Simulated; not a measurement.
MgO with hydrogen replacing O: Gradients around a point defect

Defect: hydrogen replacing O, cell charge +1, 54 atoms; a supercell of MgO (rock salt type, Fm-3m) built from a refined structure from the COD, with the ions relaxed around the defect (PBE).

Space group Fm-3m (No. 225); a = 12.6510 Å.

```csv
site,Wyckoff,site symmetry,x,y,z
Mg1,32f,.3m,0.3332,0.8332,0.8332
Mg2,24e,4m.m,0.5000,0.0000,0.8262
Mg6,48h,m.m2,0.8335,0.1665,0.0000
Mg27,4a,m-3m,0.0000,0.5000,0.5000
H,4b,m-3m,0.5000,0.0000,0.0000
O29,48i,m.m2,0.6650,0.1650,0.0000
O32,32f,.3m,0.8335,0.1665,0.1665
O42,24e,4m.m,0.0000,0.5000,0.3342
```

One atom of each set is listed; the run and its k-mesh use a cell of 54 atoms with edges of 8.95, 8.95, 8.95 Å.

All values are calculated (DFT, PBE, plane waves and PAW, scalar-relativistic, 420 eV cutoff, Γ-centred 3×3×3 k-points, Fermi–Dirac smearing 0.01 eV, cell charge +1), not measured.

C_Q = eQV_zz/h, which is 24.18 MHz for Q = 1 b and V_zz = 10²¹ V/m²; η = (V_xx − V_yy)/V_zz.

Moments used: Q(2H) = 2.858 mb; Q(25Mg) = 199.4 mb; Q(17O) = -25.58 mb.

Task: What gradients do the nuclei at and around the defect feel?

Result: The run is not spin-polarised.

```tsv
site	atoms alike	distance (Å)	to the next image (Å)	V_zz (10²¹ V/m²)	η	C_Q (MHz)
H	1	0.00	8.95	0.00	–	0
Mg2	6	2.20	7.55	1.24	0.00	5.97
O29	12	2.95	5.99	0.88	0.64	-0.545
Mg1	8	3.66	6.32	-0.071	0.00	-0.344
O42	6	4.23	6.66	-0.21	0.00	0.127
Mg6	12	4.72	4.72	-0.23	0.18	-1.10
O32	8	5.16	5.16	-0.19	0.00	0.115
Mg27	1	6.33	6.33	0.00	–	0
```

In the pure host every site is cubic and has no gradient, so all of these come from the defect and its images.

The impurity has 6 Mg at 2.20 Å.

The defect repeats with the cell of 54 atoms, so it feels its images. Mg6, O32 and Mg27 lie about as near to a second image as to the first, so V_zz and η there (zeros too) aren't those beside a lone defect. The relaxation keeps the site symmetry m-3m of the start, so the impurity can't leave its site; a start off the site could end lower. A uniform background compensates the cell's charge. The cell keeps the host's lattice, and with the defect in it the PBE pressure is 6 GPa (in a charged cell this depends on the convention for the mean potential).

The relaxation (5 steps) took 3.1 min of wall time (3.1 min of CPU time) and 1.3 GiB at its peak, on 1 thread of Arm Neoverse V2 (aarch64; 8 cores open to the job, memory cap 3.0 GiB, no GPU), a shared host with a load of 0.6 a core.
